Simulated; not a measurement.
# AlIr (Pm-3m): a series of runs

One crystal, AlIr, is run at these levels: PBEsol; tasks: single point.

Everything below comes from runs of the program. Logs are shortened: lines on timing, memory, paths and dates and some standing lists are left out, and cuts for length are marked.

## (1) Starting point

The structure is cubic, space group Pm-3m (No. 221). The conventional cell has a = 2.995 Å, b = 2.995 Å, c = 2.995 Å, α = 90.00°, β = 90.00°, γ = 90.00°. Ir (site symmetry m-3m) is surrounded by 8 Al at 2.59 Å. Al (site symmetry m-3m) has 8 Ir at 2.59 Å as nearest neighbours.

The cell comes from a database or a generator and needn't be the stable form of this composition.

## (2) Single point, PBEsol, 12.62 Å³/atom (volume scaled by 0.94)

The input, input.yaml:

```yaml
crystal:
  lattice:
    - [2.9334243328, 0.0, 0.0]
    - [0.0, 2.9334243328, 0.0]
    - [0.0, 0.0, 2.9334243328]
  atoms:
    - { symbol: Ir, position: [0.5, 0.5, 0.5] }
    - { symbol: Al, position: [0.0, 0.0, 0.0] }
kpoints:
  mp_grid: { grid: [9, 9, 9] }
scf:
  occupations: { method: fermi_dirac, width: 0.05 }
hamiltonian:
  xc: pbesol
  pseudopotentials: { kind: all_electron, lapw: { basis_error: 0.0005 } }
output:
  forces: true
  stress: true
  eigenvalues: true
```

Potentials or basis: all-electron LAPW, scalar-relativistic.

Run with:

```console
> dft run input.yaml --threads 1 --pin off --max-ram 3072MiB --backend cpu --events-out ev --progress --plain --runs-dir out
```

The log of the run:

```text
Warning: RAYON_NUM_THREADS=1 ignored (pool sized by the plan → 1); use --threads N
LAPW: plane waves up to 8.609 Å⁻¹, error target 5.0e-4 eV per atom; small_component_spin mean_spin; Al in spheres of 1.140 Å, 11 of its electrons in bands, Dirac shells []; Ir in spheres of 1.400 Å, 41 of its electrons in bands, Dirac shells [] (how accurate: hamiltonian.pseudopotentials.lapw.basis_error, Limitations)
Engine: dft, aarch64-unknown-linux-gnu
Pseudopotentials: kind: all_electron
Pseudopotential: Ir, LAPW, valence charge 41, lapw/all_electron/scalar/gaussian/Ir, Koelling and Harmon's equation, gaussian nucleus
Pseudopotential: Al, LAPW, valence charge 11, lapw/all_electron/scalar/gaussian/Al, Koelling and Harmon's equation, gaussian nucleus
Functional definition: PBEsol
  exchange = pbesol_x
  correlation = pbesol_c
Crystal: 2 atoms, lattice volume = 25.242 Å³
Basis set: ecut = 282.3685862279347 eV, 257 PW (Γ), exchange–correlation at level 2
Bands: 32, of which v1, the nominal top of the filled ones, is band 26 counted from 1 (25 counted from 0)
Symmetry: 48 space group operations
Space group: Pm-3m (ITA 221), of the structure as read, at distance tolerance 2.9e-5 Å
k-points: 35 of 729
Non-local potential: Ir, projectors of the file, none
Non-local potential: Al, projectors of the file, none
Initial density: superposition of atomic densities (chi_scale 0.1, normalization cell, long waves kept (reshape's long-wave potential 0.00 eV rms))
Initial wavefunctions: plane waves of lowest kinetic energy (no species holds an atomic orbital)
Functional: x = pbesol(κ = 0.804, μ = 0.12345679012345678), c = pbesol(β = 0.046)
iter 1 solved again at ethr=2.38e-4 eV; its pass at ethr=1.00e-1 eV (dr2=1.24e-1 eV) is discarded
SCF iter   1: F=—  HF=-491486.217195 eV  |F-HF|=—  |Δ(HF+E_count)|=         —  Δρ=2.25e-2  dr2=1.24e-1  ethr=2.38e-4  ⟨swp⟩=3.0  Hψ=7255  notcnv=0
preconditioner: auto → Kerker (q_TF=auto, 3.078 Å⁻¹)  [metal: Δε(μ)=0.147 eV  Ē_g=12.535 eV  σ=0.050 eV  W_gap=0.49  n_scr=18 (ndim 8)  ℏωp=25.6 eV  f_vac=0.000  D(μ)=0.26/eV (n_scr^D=0)]
SCF iter   2: F=—  HF=-491486.150874 eV  |F-HF|=—  |Δ(HF+E_count)|=   6.63e-2  Δρ=1.83e-2  dr2=1.28e-1  ethr=2.38e-4  ⟨swp⟩=2.0  Hψ=3310  notcnv=0
preconditioner: auto → Resta (q_TF=auto, 3.078 Å⁻¹)  ε∞=5.1  [insulator: Δε(μ)=0.163 eV  Ē_g=12.571 eV  σ=0.050 eV  W_gap=0.66  n_scr=18 (ndim 8)  ℏωp=25.6 eV  f_vac=0.000  D(μ)=0.45/eV (n_scr^D=0)  ε∞_Penn≈5.1]
SCF iter   3: F=—  HF=-491486.110174 eV  |F-HF|=—  |Δ(HF+E_count)|=   4.07e-2  Δρ=8.28e-3  dr2=1.69e-2  ethr=2.38e-4  ⟨swp⟩=2.0  Hψ=3336  notcnv=0
SCF iter   4: F=—  HF=-491486.096632 eV  |F-HF|=—  |Δ(HF+E_count)|=   1.35e-2  Δρ=3.71e-3  dr2=5.37e-3  ethr=3.26e-5  ⟨swp⟩=2.0  Hψ=3185  notcnv=0
iter 5 solved again at ethr=9.72e-8 eV; its pass at ethr=1.03e-5 eV (dr2=5.05e-5 eV) is discarded
SCF iter   5: F=—  HF=-491486.095984 eV  |F-HF|=—  |Δ(HF+E_count)|=         —  Δρ=4.80e-4  dr2=5.02e-5  ethr=9.72e-8  ⟨swp⟩=2.0  Hψ=5468  notcnv=0
the basis was enlarged: its passes take 1.8 MiB over the memory plan, 1 of 1 planned eigensolver slots
SCF iter   6: F=—  HF=-491486.095921 eV  |F-HF|=—  |Δ(HF+E_count)|=   6.28e-5  Δρ=2.01e-4  dr2=9.15e-6  ethr=9.65e-8  ⟨swp⟩=2.0  Hψ=3185  notcnv=0
SCF iter   7: F=—  HF=-491486.095920 eV  |F-HF|=—  |Δ(HF+E_count)|=   1.22e-6  Δρ=4.90e-5  dr2=5.21e-7  ethr=1.76e-8  ⟨swp⟩=2.0  Hψ=3185  notcnv=0
SCF iter   8: F=-491486.095919 eV  HF=-491486.095919 eV  |F-HF|=1.12e-8  |Δ(HF+E_count)|=   1.35e-6  Δρ=2.13e-5  dr2=9.08e-8  ethr=1.00e-9  ⟨swp⟩=2.0  Hψ=3185  notcnv=0
SCF 1 converged in 8 iterations: F = -491486.095919 eV  dr2 = 9.08e-8
SCF converged after 8 iterations
Free energy (F): -491486.095919 eV
Harris-Foulkes:  -491486.095919 eV  (|F-HF|=1.12e-8)
Internal energy: -491486.093188 eV  (E = F + TS)
E sigma→0 (E₀):  -491486.094553 eV
Entropy (-TS):   -0.002731 eV (-1.365 meV/atom)
Fermi energy:    24.946503 eV
--- Per-component energies (eV) ---
  E_band       = -3496.374220
  E_kinetic    = 555236.450796
  E_xc         = -9836.117008
  E_electrostatic = -1036886.426976  (all electrons and nuclei)
  E_smearing   = -0.002731  (= −TS)
  E_closure    = -0.000000  (closes the sum)
  E_atoms      = -491470.026104  (free atoms, spherical and without spin; not in F)
  Σ components = -491486.095919   (vs F -491486.095919, Δ=0.00e0)
  Basis errors (estimates in eV, not in F): energy 1.3e-4 per atom: plane waves 1.1e-4 (5.9e-5 summed), levels above the bands 1.6e-82, relativity 4.6e-9, radial functions 1.8e-5, core shells 1.6e-7; eigenvalues (radial functions only) 1.3e-6; not estimated: angular momenta, meshes, grids; target (lapw.basis_error) 5.0e-4; muffin-tin radii Al 1.140 Å, Ir 1.400 Å
--- Forces (eV/Å), atoms counted from 1 ---
  atom   1  Ir     0.00000000     0.00000000     0.00000000
  atom   2  Al     0.00000000     0.00000000     0.00000000
  max |Σ_I F_I| component: 5.51e-31 eV/Å
--- Stress (GPa, compression-positive) ---
       15.564323      -0.000000       0.000000
       -0.000000      15.564323       0.000000
        0.000000       0.000000      15.564323
  P = ⅓ Tr σ = 15.5643 GPa (155.643 kbar)
--- Band table (eV; the first three rows and the last of 35) ---
  k-point 0: bands = ["-260.3894", "-260.3894", "-260.3294", "-260.3294", "-260.3294", "-78.1602", "-67.9244", "-39.8380", "-39.8380", "-39.8380", "-32.2639", "-32.2639", "-32.2639", "-32.2313", "-32.2313", "-32.2313", "-32.1891", "-24.7569", "-24.7569", "-24.7569", "12.1103", "18.5923", "18.5923", "23.0658", "23.0658", "23.0658", "29.3498", "29.3498", "29.3498", "35.1175", "35.1175", "37.5071"]
  k-point 1: bands = ["-260.3894", "-260.3894", "-260.3294", "-260.3294", "-260.3294", "-78.1601", "-67.9236", "-39.8391", "-39.8379", "-39.8379", "-32.2641", "-32.2638", "-32.2638", "-32.2313", "-32.2312", "-32.2312", "-32.1891", "-24.7809", "-24.7551", "-24.7551", "12.3736", "18.6804", "18.7044", "22.7246", "22.7246", "23.1012", "28.2547", "29.8737", "29.8737", "34.3856", "35.7374", "38.5163"]
  k-point 2: bands = ["-260.3894", "-260.3894", "-260.3294", "-260.3294", "-260.3294", "-78.1599", "-67.9213", "-39.8417", "-39.8376", "-39.8376", "-32.2649", "-32.2637", "-32.2637", "-32.2314", "-32.2310", "-32.2310", "-32.1892", "-24.8413", "-24.7504", "-24.7504", "13.1266", "18.8691", "18.9158", "22.0152", "22.0152", "23.1926", "26.4996", "31.1218", "31.1218", "32.9058", "36.2917", "41.0921"]
  k-point 34: bands = ["-260.3894", "-260.3894", "-260.3294", "-260.3294", "-260.3294", "-78.1582", "-67.9025", "-39.8454", "-39.8453", "-39.8453", "-32.2655", "-32.2655", "-32.2655", "-32.2302", "-32.2302", "-32.2302", "-32.1898", "-24.9112", "-24.9109", "-24.9109", "17.5985", "17.8061", "17.8061", "24.2504", "24.2504", "25.6905", "26.5992", "27.5359", "27.5359", "32.5553", "33.2780", "33.2780"]
```

It took 9.6 s on 1 thread of Arm Neoverse V2, shared host; peak memory 0.32 GiB.

What came out:

```
Free energy            : -491486.0959 eV
Pressure               : 15.6 GPa
Band gap on the k mesh : none (metal or under the smearing width)
```

## (3) Single point, PBEsol, 12.89 Å³/atom (volume scaled by 0.96)

input.yaml: that of step 2 with these lines changed.

```diff
@@ -2,5 +2,5 @@
   lattice:
-    - [2.9334243328, 0.0, 0.0]
-    - [0.0, 2.9334243328, 0.0]
-    - [0.0, 0.0, 2.9334243328]
+    - [2.9540829313, 0.0, 0.0]
+    - [0.0, 2.9540829313, 0.0]
+    - [0.0, 0.0, 2.9540829313]
   atoms:
```

Potentials or basis: all-electron LAPW, scalar-relativistic.

Run with:

```console
> dft run input.yaml --threads 1 --pin off --max-ram 3072MiB --backend cpu --events-out ev --progress --plain --runs-dir out
```

It took 9.6 s on 1 thread of Arm Neoverse V2, shared host; peak memory 0.32 GiB.

It converged, with:

| Quantity | Value |
| --- | --- |
| Free energy | -491486.1373 eV |
| Pressure | 9.2 GPa |
| Band gap on the k mesh | none (metal or under the smearing width) |

## (4) Single point, PBEsol, 13.16 Å³/atom (volume scaled by 0.98)

input.yaml: that of step 3 with these lines changed.

```diff
@@ -2,5 +2,5 @@
   lattice:
-    - [2.9540829313, 0.0, 0.0]
-    - [0.0, 2.9540829313, 0.0]
-    - [0.0, 0.0, 2.9540829313]
+    - [2.9744565609, 0.0, 0.0]
+    - [0.0, 2.9744565609, 0.0]
+    - [0.0, 0.0, 2.9744565609]
   atoms:
```

Run with:

```console
> dft run input.yaml --threads 1 --pin off --max-ram 3072MiB --backend cpu --events-out ev --progress --plain --runs-dir out
```

It took 9.6 s on 1 thread of Arm Neoverse V2, shared host; peak memory 0.32 GiB.

The run converged. Its results:

```yaml
Free_energy: -491486.1585 eV
Pressure: 3.6 GPa
Band_gap_on_the_k_mesh: none (metal or under the smearing width)
```

## (5) Single point, PBEsol, 13.43 Å³/atom

input.yaml: that of step 4 with these lines changed.

```diff
@@ -2,5 +2,5 @@
   lattice:
-    - [2.9744565609, 0.0, 0.0]
-    - [0.0, 2.9744565609, 0.0]
-    - [0.0, 0.0, 2.9744565609]
+    - [2.99455485, 0.0, 0.0]
+    - [0.0, 2.99455485, 0.0]
+    - [0.0, 0.0, 2.99455485]
   atoms:
```

Run with:

```console
> dft run input.yaml --threads 1 --pin off --max-ram 3072MiB --backend cpu --events-out ev --progress --plain --runs-dir out
```

It took 9.3 s on 1 thread of Arm Neoverse V2, shared host; peak memory 0.32 GiB.

It converged, with:

| Item | Value |
| --- | --- |
| Free energy | -491486.1619 eV |
| Pressure | -1.5 GPa |
| Band gap on the k mesh | none (metal or under the smearing width) |

## (6) Single point, PBEsol, 13.70 Å³/atom (volume scaled by 1.02)

input.yaml: that of step 5 with these lines changed.

```diff
@@ -2,5 +2,5 @@
   lattice:
-    - [2.99455485, 0.0, 0.0]
-    - [0.0, 2.99455485, 0.0]
-    - [0.0, 0.0, 2.99455485]
+    - [3.014386917, 0.0, 0.0]
+    - [0.0, 3.014386917, 0.0]
+    - [0.0, 0.0, 3.014386917]
   atoms:
```

Potentials or basis: all-electron LAPW, scalar-relativistic.

Run with:

```console
> dft run input.yaml --threads 1 --pin off --max-ram 3072MiB --backend cpu --events-out ev --progress --plain --runs-dir out
```

Wall time 10 s (1 thread of Arm Neoverse V2, shared host); peak memory 0.32 GiB.

Results (log left out):

| Quantity | Value |
| --- | --- |
| Free energy | -491486.1492 eV |
| Pressure | -6.0 GPa |
| Band gap on the k mesh | none (metal or under the smearing width) |

## (7) Single point, PBEsol, 13.96 Å³/atom (volume scaled by 1.04)

input.yaml: that of step 6 with these lines changed.

```diff
@@ -2,5 +2,5 @@
   lattice:
-    - [3.014386917, 0.0, 0.0]
-    - [0.0, 3.014386917, 0.0]
-    - [0.0, 0.0, 3.014386917]
+    - [3.0339614065, 0.0, 0.0]
+    - [0.0, 3.0339614065, 0.0]
+    - [0.0, 0.0, 3.0339614065]
   atoms:
```

Run with:

```console
> dft run input.yaml --threads 1 --pin off --max-ram 3072MiB --backend cpu --events-out ev --progress --plain --runs-dir out
```

Wall time 9.9 s (1 thread of Arm Neoverse V2, shared host); peak memory 0.32 GiB.

Results (log left out):

| Quantity | Value |
| --- | --- |
| Free energy | -491486.1221 eV |
| Pressure | -10.0 GPa |
| Band gap on the k mesh | none (metal or under the smearing width) |

## (8) Single point, PBEsol, 14.23 Å³/atom (volume scaled by 1.06)

input.yaml: that of step 7 with these lines changed.

```diff
@@ -2,5 +2,5 @@
   lattice:
-    - [3.0339614065, 0.0, 0.0]
-    - [0.0, 3.0339614065, 0.0]
-    - [0.0, 0.0, 3.0339614065]
+    - [3.0532865225, 0.0, 0.0]
+    - [0.0, 3.0532865225, 0.0]
+    - [0.0, 0.0, 3.0532865225]
   atoms:
```

Run with:

```console
> dft run input.yaml --threads 1 --pin off --max-ram 3072MiB --backend cpu --events-out ev --progress --plain --runs-dir out
```

Wall time 9.7 s (1 thread of Arm Neoverse V2, shared host); peak memory 0.32 GiB.

The run converged. Its results:

```yaml
Free_energy: -491486.0823 eV
Pressure: -13.7 GPa
Band_gap_on_the_k_mesh: none (metal or under the smearing width)
```
